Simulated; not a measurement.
**HfAs: course of a relaxation**

These are results of DFT PBEsol, scalar-relativistic, plane waves, PAW, not measurements. Settings: 420 eV cutoff, 12×12×6 k-mesh, Gaussian smearing of 0.10 eV, no spin polarisation.

What was changed in ZrN: N → As, Zr → Hf on all its sites, cell and atoms relaxed.

Spin–orbit coupling is left out, which can shift energies with elements as heavy as these.

Command:

```bash
dft run input.yaml --threads 1 --pin off --max-ram 2560MiB --backend cpu --events-out ev --progress --plain --runs-dir out
```

Input:

```yaml
crystal:
  lattice:
    - [3.6484982587, 0.0, 0.0]
    - [-1.8242491294, 3.1596921777, 0.0]
    - [0.0, 0.0, 6.7087293534]
  atoms:
    - { symbol: Hf, position: [0.6666666667, 0.3333333333, 0.75] }
    - { symbol: Hf, position: [0.3333333333, 0.6666666667, 0.25] }
    - { symbol: As, position: [0.0, 0.0, 0.0] }
    - { symbol: As, position: [0.0, 0.0, 0.5] }
basis:
  ecutwfc: 420
kpoints:
  mp_grid: { grid: [12, 12, 6] }
hamiltonian:
  xc: pbesol
scf:
  occupations: { method: gaussian, width: 0.1 }
output:
  forces: true
  stress: true
  eigenvalues: true
relax:
  adjacent_minimum: "off"
  f_tol: 0.01
  max_steps: 60
  cell: { stress_tol: 0.1 }
```

F is the free energy. Steps run on the plane waves of an earlier cell, but the last one, and at times one on the way, on a freshly chosen basis, so a repeated geometry can differ a little in energy.

Steps:

```csv
step,F − F(1) (eV),largest force component (eV/Å),V (Å³/atom),P (GPa)
1,0.0000,0.000,19.335,0.13
2,0.0023,0.000,19.441,-0.45
3,-0.0025,0.000,19.360,0.01
4,-0.0026,0.000,19.360,0.01
```

Relaxed structure:

```
CELL_PARAMETERS angstrom
3.66383 0.00000 0.00000
-1.83191 3.17297 0.00000
0.00000 0.00000 6.66140
ATOMIC_POSITIONS crystal
Hf 0.66667 0.33333 0.75000
Hf 0.33333 0.66667 0.25000
As 0.00000 0.00000 0.00000
As 0.00000 0.00000 0.50000
```

The structure is hexagonal, space group P6_3/mmc (No. 194). Conventional cell: a = 3.664 Å, b = 3.664 Å, c = 6.661 Å, α = 90.00°, β = 90.00°, γ = 120.00°. Around Hf (site symmetry -6m2) lie 6 As at 2.69 Å. As (site symmetry -3m) is surrounded by 6 Hf at 2.69 Å.

The run converged. The run took 76 s on 1 thread of AMD EPYC 7R43 64-Core Processor (Zen 3), on a shared host, peak memory 0.57 GiB.